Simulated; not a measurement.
# YbAl3 (Pm-3m): equation of state

How stiff is YbAl3 in PBEsol, and what volume does it want? The cell is scaled to several volumes.

Program: an electronic-structure code. These are calculated values, not measurements. Logs are shortened: lines on timing, memory, paths and dates and some standing lists are left out, and cuts for length are marked.

## Step 1: The structure

It takes space group Pm-3m (No. 221, cubic). Conventional cell: a = 4.292 Å, b = 4.292 Å, c = 4.292 Å, α = 90.00°, β = 90.00°, γ = 90.00°. Yb (site symmetry m-3m) has 12 Al at 3.03 Å as nearest neighbours. Al (site symmetry 4/mmm) has 4 Yb at 3.03 Å and 8 Al at 3.03 Å as nearest neighbours.

The cell comes from a database or a generator and needn't be the stable form of this composition.

## Step 2: Single point, PBEsol, collinear spin, ferromagnetic start, 18.58 Å³/atom (volume scaled by 0.94)

Input file input.yaml:

```yaml
crystal:
  lattice:
    - [4.2044815372, 0.0, 0.0]
    - [0.0, 4.2044815372, 0.0]
    - [0.0, 0.0, 4.2044815372]
  atoms:
    - { symbol: Yb, position: [0.0, 0.0, 0.0], spin: 1.0 }
    - { symbol: Al, position: [0.5, 0.0, 0.5] }
    - { symbol: Al, position: [0.5, 0.5, 0.0] }
    - { symbol: Al, position: [0.0, 0.5, 0.5] }
hamiltonian:
  xc: pbesol
  pseudopotentials: { kind: paw }
magnetization:
  spin_polarized: true
kpoints:
  mp_grid: { grid: [6, 6, 6] }
scf:
  occupations: { method: fermi_dirac, width: 0.05 }
output:
  forces: true
  stress: true
  eigenvalues: true
```

Potentials or basis: built-in PAW.

On the command line:

```bash
> dft run input.yaml --threads 2 --pin off --max-ram 5632MiB --backend cpu --events-out ev --progress --plain --runs-dir out
```

The log of the run:

```text
Warning: where an SCF of this run starts from atoms to list the orders of its open shells, Yb (site 0, from 0) starts with 0.44 μB on its 4f shell and 0.44 μB on its 5d shell, in the place of the 1.00 μB that the deck gives it: its open shells can hold no more by Hund's first rule. To start from spheres of the given moment, type scf.initial_density.shell_occupations: []
Warning: RAYON_NUM_THREADS=2 ignored (pool sized by the plan → 2); use --threads N
Engine: dft, x86_64-unknown-linux-gnu
Pseudopotentials: kind: paw
Pseudopotential: Yb, paw, valence charge 24, recommended cutoff 420 eV (normal), Yb.paw
Pseudopotential: Al, paw, valence charge 3, recommended cutoff 420 eV (normal), Al.paw
Functional definition: PBEsol
  exchange = pbesol_x
  correlation = pbesol_c
Crystal: 4 atoms, lattice volume = 74.325 Å³
Basis set: ecut = 420 eV, 1419 PW (Γ), exchange–correlation on 60×60×60 points (8 copies of the dense FFT grid, shifted against one another)
Bands: 21, of which v1, the nominal top of the filled ones, is band 17 counted from 1 (16 counted from 0)
Symmetry: 48 space group operations
Space group: Pm-3m (ITA 221), of the structure as read, at distance tolerance 4.2e-5 Å
Magnetic group: BNS 221.92 (UNI 1594), of the structure as read, at distance tolerance 4.2e-5 Å
k-points: 20 of 216
Non-local potential: Yb, projectors of the file, l = 0: 3, l = 1: 2, l = 2: 2, l = 3: 3
Non-local potential: Al, projectors of the file, l = 0: 2, l = 1: 2, l = 2: 1
PAW form: soft (Blöchl's): semilocal exchange-correlation on the pseudo side does not see the compensation charge
PAW frozen core: Yb, regenerated for the run's functional, and the local potential with it (the file was generated under x = pbe(κ = 0.804, μ = 0.2195149727645171), c = pbe(β = 0.06672455060314922))
PAW frozen core: Al, regenerated for the run's functional, and the local potential with it (the file was generated under x = pbe(κ = 0.804, μ = 0.2195149727645171), c = pbe(β = 0.06672455060314922))
PAW one-centre angular grid: Yb, 590 points (default); XC on 64 Gauss nodes
PAW one-centre angular grid: Al, 110 points (default); XC on 64 Gauss nodes
Initial density: superposition of atomic densities (chi_scale 0.1, normalization cell)
Starting moments: Σ|m| = 1 μB on 1 of 4 sites
Initial wavefunctions: pseudopotential atomic-orbital guess
Functional: x = pbesol(κ = 0.804, μ = 0.12345679012345678), c = pbesol(β = 0.046)
iter 1 solved again at ethr=2.66e-3 eV; its pass at ethr=3.10e-3 eV (dr2=8.77e-1 eV) is discarded
SCF iter   1: F=—  HF=-15251.942332 eV  |F-HF|=—  |Δ(HF+E_count)|=         —  Δρ=3.83e-2 (↑3.83e-2 ↓1.57e-2)  dr2=8.76e-1  dr2_m=3.61e-1  M=0.106 μB ∫|m|=0.113 μB  β_m=0.30  ethr=2.66e-3  ⟨swp⟩=1.0  Hψ=5619  notcnv=0
Mixer restart at iter 1: flushing history
preconditioner: auto → Kerker (q_TF=auto, 2.383 Å⁻¹)  [metal: Δε(μ)=0.057 eV  Ē_g=8.527 eV  σ=0.050 eV  W_gap=0.26  n_scr=18 (ndim 8)  ℏωp=24.0 eV  f_vac=0.000  D(μ)=1.90/eV (n_scr^D=18)]
spin=Collinear: Kerker preconditioning applied to the charge; magnetization (m = ρ↑ − ρ↓) channel mixes plain (no charge-response kernel on spin).
SCF iter   2: F=—  HF=-15251.843188 eV  |F-HF|=—  |Δ(HF+E_count)|=   9.91e-2  Δρ=2.14e-2 (↑2.14e-2 ↓1.65e-2)  dr2=3.66e-1  dr2_m=1.88e-1  M=0.087 μB ∫|m|=0.093 μB  β_m=0.46  ethr=2.66e-3  ⟨swp⟩=2.6  Hψ=1407  notcnv=0
SCF iter   3: F=—  HF=-15251.754577 eV  |F-HF|=—  |Δ(HF+E_count)|=   8.86e-2  Δρ=1.67e-2 (↑1.67e-2 ↓6.50e-3)  dr2=2.51e-1  dr2_m=4.91e-2  M=0.047 μB ∫|m|=0.053 μB  β_m=0.51  ethr=1.11e-3  ⟨swp⟩=2.8  Hψ=1798  notcnv=0
SCF iter   4: F=—  HF=-15251.667811 eV  |F-HF|=—  |Δ(HF+E_count)|=   8.68e-2  Δρ=1.90e-3 (↑1.75e-3 ↓1.90e-3)  dr2=1.20e-2  dr2_m=1.33e-5  M=0.001 μB ∫|m|=0.004 μB  β_m=0.76  ethr=7.60e-4  ⟨swp⟩=2.9  Hψ=1812  notcnv=0
SCF iter   5: F=—  HF=-15251.663378 eV  |F-HF|=—  |Δ(HF+E_count)|=   4.43e-3  Δρ=1.08e-3 (↑1.08e-3 ↓2.14e-4)  dr2=7.38e-4  dr2_m=2.01e-4  M=-0.006 μB ∫|m|=0.006 μB  β_m=0.78  ethr=3.63e-5  ⟨swp⟩=2.3  Hψ=1800  notcnv=0
SCF iter   6: F=—  HF=-15251.663425 eV  |F-HF|=—  |Δ(HF+E_count)|=   4.73e-5  Δρ=2.83e-4 (↑2.83e-4 ↓1.40e-4)  dr2=6.30e-5  dr2_m=2.55e-5  M=-0.001 μB ∫|m|=0.001 μB  β_m=0.89  ethr=2.24e-6  ⟨swp⟩=2.1  Hψ=1501  notcnv=0
SCF iter   7: F=—  HF=-15251.663435 eV  |F-HF|=—  |Δ(HF+E_count)|=   9.80e-6  Δρ=7.88e-5 (↑7.88e-5 ↓4.22e-5)  dr2=9.48e-6  dr2_m=5.11e-7  M=0.000 μB ∫|m|=0.000 μB  β_m=0.94  ethr=1.91e-7  ⟨swp⟩=2.5  Hψ=1639  notcnv=0
SCF iter   8: F=—  HF=-15251.663441 eV  |F-HF|=—  |Δ(HF+E_count)|=   5.66e-6  Δρ=2.38e-5 (↑6.26e-6 ↓2.38e-5)  dr2=3.14e-7  dr2_m=1.28e-7  M=-0.000 μB ∫|m|=0.000 μB  β_m=0.97  ethr=2.87e-8  ⟨swp⟩=2.1  Hψ=1497  notcnv=0
SCF iter   9: F=—  HF=-15251.663441 eV  |F-HF|=—  |Δ(HF+E_count)|=   1.37e-7  Δρ=1.19e-5 (↑2.13e-6 ↓1.19e-5)  dr2=7.85e-8  dr2_m=3.21e-8  M=-0.000 μB ∫|m|=0.000 μB  β_m=0.99  ethr=9.53e-10  ⟨swp⟩=2.0  Hψ=1507  notcnv=0
SCF iter  10: F=—  HF=-15251.663441 eV  |F-HF|=—  |Δ(HF+E_count)|=   3.30e-9  Δρ=5.63e-7 (↑5.19e-7 ↓5.63e-7)  dr2=5.23e-10  dr2_m=1.16e-11  M=0.000 μB ∫|m|=0.000 μB  β_m=0.99  ethr=2.38e-10  ⟨swp⟩=2.7  Hψ=1622  notcnv=0
iter 11 did not close the SCF: its close was put off for a magnetic moment that had not settled (scf_convergence_deferred on its scf_iter line)
SCF iter  11: F=-15251.663441 eV  HF=-15251.663441 eV  |F-HF|=5.80e-10  |Δ(HF+E_count)|=  5.64e-11  Δρ=6.35e-7 (↑9.14e-8 ↓6.35e-7)  dr2=3.71e-10  dr2_m=6.14e-11  M=-0.000 μB ∫|m|=0.000 μB  β_m=0.98  ethr=1.58e-12  ⟨swp⟩=2.3  Hψ=3300  notcnv=0
SCF iter  12: F=-15251.663441 eV  HF=-15251.663441 eV  |F-HF|=1.22e-9  |Δ(HF+E_count)|=  4.73e-11  Δρ=7.53e-7 (↑7.53e-7 ↓4.63e-7)  dr2=1.00e-9  dr2_m=1.45e-11  M=-0.000 μB ∫|m|=0.000 μB  ethr=1.12e-12  ⟨swp⟩=1.4  Hψ=2317  notcnv=0
SCF 1 converged in 12 iterations: F = -15251.663441 eV  dr2 = 1.00e-9
WARN: the starting moments were not kept: the SCF closed with an absolute magnetisation of 3.5e-6 μB, where they sum to 1 μB in size (1 site). That is at most 0.1 of that sum. Measured as dr2_m measures the in/out step, that magnetisation stands 2.0e-11 eV from none, at or under the dr2_threshold of 1.0e-7 eV: it is no larger than a step whose dr2_m would equal this threshold. The system may hold no moment; this SCF shows only that its start led to no more than that. To try another start: raise the starting moments (crystal.atoms[].spin, magnetization.per_species, magnetization.initial_magnetization, or on a non-collinear deck that types none of these the spinor_matrix: blocks that start its atoms; where the total moment is fixed, keep their sum and leave initial_magnetization as it is; typed ones take the place of any that the run laid by itself, positive ones on a crystal's lanthanoids without a Hubbard term where scf.initial_density.shell_occupations: [] is typed) or, if the notice of its spin-set hold's release reads "site moments contracting" or "site moments show no strong build", lengthen the hold (scf.mixing.spin_hold: { on: { confirm: 4 } }). Each may lead to a state that holds a moment. A second SCF, from the converged charge density, with the starting moments and any scf.initial_density.shell_occupations laid on it anew, would have followed, and was not run: the deck does not ask for one (magnetization.retry_lost_moments is false, the default). To let it run, set magnetization.retry_lost_moments: true and run the deck again, where that key's refused combinations let it; where memory then withholds it, that run's warning says so.
SCF converged after 12 iterations
Magnetization: -0.0000 μB (16.5000 up, 16.5000 down)
Absolute magnetization: 0.0000 μB (∫|ρ↑−ρ↓|, with the PAW one-centre terms)
Spin contamination: 0.0000 ħ² per cell (⟨S²⟩ above its minimum at these occupations)
Per-site moments (μB) at R_I (Å): [(-2.8402349164607096e-6, 1.2263696801102009), (3.9439558529039076e-8, 1.2263696801102009), (3.943955848855482e-8, 1.2263696801102009), (3.943955849604978e-8, 1.2263696801102009)]
Free energy (F): -15251.663441 eV
Harris-Foulkes:  -15251.663441 eV  (|F-HF|=1.22e-9)
Internal energy: -15251.643924 eV  (E = F + TS)
E sigma→0 (E₀):  -15251.653682 eV
Entropy (-TS):   -0.019517 eV (-4.879 meV/atom)
Fermi energy:    9.996844 eV
--- Per-component energies (eV) ---
  E_band       = 43.415733
  E_kinetic    = 435.027766
  E_local      = -7146.375895  (includes V_loc(G=0)·N_el)
  E_nonlocal   = 565.952010
  E_hartree    = 3182.971617
  E_xc         = -285.229819
  E_vxc        = -296.804600  (∫ρ·V_xc dr)
  E_paw        = -8590.625212  (= ΣΔE_a)
  E_vpaw       = 119.676789  (= ΣTr[D̂ρ^β])
  E_aug_tail   = -0.000005  (compensation charges beyond the density's cutoff)
  E_ewald      = -3414.550997
  E_core_change = 1.186611  (= ΣΔE_core)
  E_smearing   = -0.019517  (= −TS)
  E_closure    = 0.000000  (closes the sum)
  Σ components = -15251.663441   (vs F -15251.663441, Δ=0.00e0)
--- Forces (eV/Å), atoms counted from 1 ---
  atom   1  Yb    -0.00000000     0.00000000    -0.00000000
  atom   2  Al    -0.00000000    -0.00000000    -0.00000000
  atom   3  Al    -0.00000000     0.00000000    -0.00000000
  atom   4  Al     0.00000000     0.00000000    -0.00000000
  max |Σ_I F_I| component: 3.94e-31 eV/Å
--- Stress (GPa, compression-positive) ---
       -1.192738       0.000000       0.000000
        0.000000      -1.192738       0.000000
        0.000000       0.000000      -1.192738
  P = ⅓ Tr σ = -1.1927 GPa (-11.927 kbar)
--- Band table (eV; the first three rows and the last of 40) ---
  k-point 0 ↑: bands = ["-40.9894", "-13.3009", "-13.3009", "-13.3009", "0.7186", "7.7034", "7.7034", "8.7126", "8.7126", "8.7126", "9.5330", "9.5330", "9.5330", "9.6106", "9.8442", "9.8442", "9.8442", "11.6932", "12.7969", "12.7969", "12.7969"]
  k-point 1 ↑: bands = ["-40.9892", "-13.3204", "-13.2992", "-13.2992", "0.9876", "6.4215", "7.9059", "8.7314", "8.7314", "9.2639", "9.5241", "9.5339", "9.5339", "9.6053", "9.7944", "9.7944", "9.9999", "12.3494", "12.3494", "12.7904", "12.9385"]
  k-point 2 ↑: bands = ["-40.9886", "-13.3591", "-13.2960", "-13.2960", "1.7636", "4.6271", "8.4719", "8.7643", "8.7643", "9.4749", "9.5113", "9.5270", "9.5270", "9.5954", "9.6781", "9.6781", "10.9567", "11.8734", "11.9337", "11.9337", "13.2743"]
  k-point 19 ↓: bands = ["-40.9864", "-13.3553", "-13.3553", "-13.3553", "5.5556", "5.5556", "5.5556", "6.1345", "8.0805", "8.0805", "8.0805", "9.6009", "9.6009", "9.6009", "9.6344", "9.6344", "9.6344", "9.6776", "11.2897", "15.3520", "15.3520"]
```

It took 6.8 s on 2 threads of AMD EPYC 7R43 (Zen 3), shared host; peak memory 0.42 GiB.

Results:

| Quantity | Value |
| --- | --- |
| Free energy | -15251.6634 eV |
| Pressure | -1.2 GPa |
| Band gap on the k mesh | none (metal or under the smearing width) |
| Net moment | 0.00 μB per cell |
| Absolute moment | 0.00 μB per cell |

Caveat: spin-orbit coupling is left out, which moves the levels of the heavy elements; without U or exact exchange the f levels are misplaced, which can close gaps and shift moments and volumes; the PAW data sets come from PBE, with cores solved anew for the run's functional, which leaves a small shift of forces and pressure; the starting moments weren't kept.

(Part 1 of 2 ends here.)
